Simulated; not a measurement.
Calculated gradients around a point defect for Al2O3 with an O vacancy

Defect: an O vacancy, neutral cell, 39 atoms; a supercell of Al2O3 (corundum type, R-3c) built from a refined structure from the COD, with the ions relaxed around the defect (PBE).

```xyz
39
Lattice="-4.7605 -2.7485 4.3319 4.7605 -2.7485 4.3319 0.0000 5.4970 4.3319" Properties=species:S:1:pos:R:3 pbc="T T T"
Al    0.0045   -0.0052    4.5727
Al    0.0054   -2.7267    8.9092
Al   -2.3998    1.3754    8.9173
Al    2.3811    1.3734    8.9062
Al    0.0054   -0.0217    1.9205
Al    0.0045   -2.7432    6.2569
Al   -2.3998    1.3731    6.2442
Al    2.3811    1.3751    6.2553
Al   -0.0506    0.0923    8.3516
Al    0.0027    2.7510    4.1101
Al    2.3885   -1.3762    4.0872
Al   -2.3806   -1.3732    4.0897
Al    0.0027   -0.0025   11.0514
Al   -0.0506    2.6562    6.8099
Al    2.3885   -1.3723    6.7425
Al   -2.3806   -1.3753    6.7400
O     3.8450    1.3742    7.5808
O     1.4642   -0.0042    3.2452
O     1.4642   -2.7443    7.5845
O    -0.7301   -1.4726    7.5735
O    -0.7212    1.2614    3.2529
O     1.6540    2.6334    7.5827
O    -3.0908    2.6305    7.5793
O     1.6540    0.1150    7.5788
O    -3.0908    0.1179    7.5822
O    -0.7212   -4.0099    7.5768
O    -0.7301   -1.2759    3.2562
O     0.9279   -1.3742    5.4148
O    -3.8338   -1.3742    5.4148
O    -1.4634    0.0116    9.7417
O    -1.4634    2.7369    5.4198
O     0.7310    1.4748    5.4164
O     0.7241   -1.2506    9.7466
O    -1.6426   -2.6425    5.4031
O     3.1142   -2.6408    5.4175
O    -1.6426   -0.1060    5.4266
O     3.1142   -0.1077    5.4122
O     0.7241    3.9991    5.4150
O     0.7310    1.2737    9.7452
```

Atoms are numbered from 1 in the order listed; like atoms form one site, named after its first atom.

The vacancy sits at fractional position (0.5967, 0.4033, 0.7500).

The numbers come from a DFT calculation (PBE, plane waves and PAW (field gradients read without the response of the frozen cores, which leaves them typically 4 to 6 % off), scalar-relativistic, 420 eV cutoff, Γ-centred 4×4×4 k-points, Fermi–Dirac smearing 0.01 eV).

Conventions: |V_zz| ≥ |V_yy| ≥ |V_xx|, η = (V_xx − V_yy)/V_zz, C_Q = eQV_zz/h.

Moments used: Q(27Al) = 146.6 mb; Q(17O) = -25.58 mb.

Question: List the sites by distance from the defect with their parameters.

Answer: The run is not spin-polarised.

```csv
site,atoms alike,distance (Å),V_zz (10²¹ V/m²),η,C_Q (MHz)
Al9,2,1.73,1.08,0.14,3.83
Al3,2,1.99,0.95,0.14,3.38
O23,2,2.51,-4.33,0.29,2.68
O30,2,2.61,-4.46,0.86,2.76
O34,2,2.71,-4.03,0.53,2.49
O32,2,2.72,-3.21,0.67,1.99
Al2,2,4.41,0.63,0.45,2.23
O35,2,4.81,-4.01,0.49,2.48
```

The nearest sites are listed, then the nearest (where missing) and the farthest of each element: 8 of 21 sites, with |V_zz| up to 4.16 on the others.

In the pure host the sites of Al and O aren't cubic and carry a gradient already, which isn't given here, so their values aren't the defect's effect alone.

The defect repeats with the cell of 39 atoms, so it feels its images. O35 lies about as near to a second image as to the first, so V_zz and η there (zeros too) aren't those beside a lone defect. The cell keeps the host's lattice, and with the defect in it the PBE pressure is 6 GPa. Where η is near 1 the sign of V_zz means little.

The run behind this (39 atoms in its input) needed 42 s (wall time) on 4 threads of AMD EPYC 9R45 (Zen 5), with a peak memory of 1.9 GiB. Command: `dft run input.yaml --threads 4 --pin off --max-ram 8192MiB --backend cpu --events-out ev --progress --plain --runs-dir out`. The machine was shared with other jobs. The program was a development build.
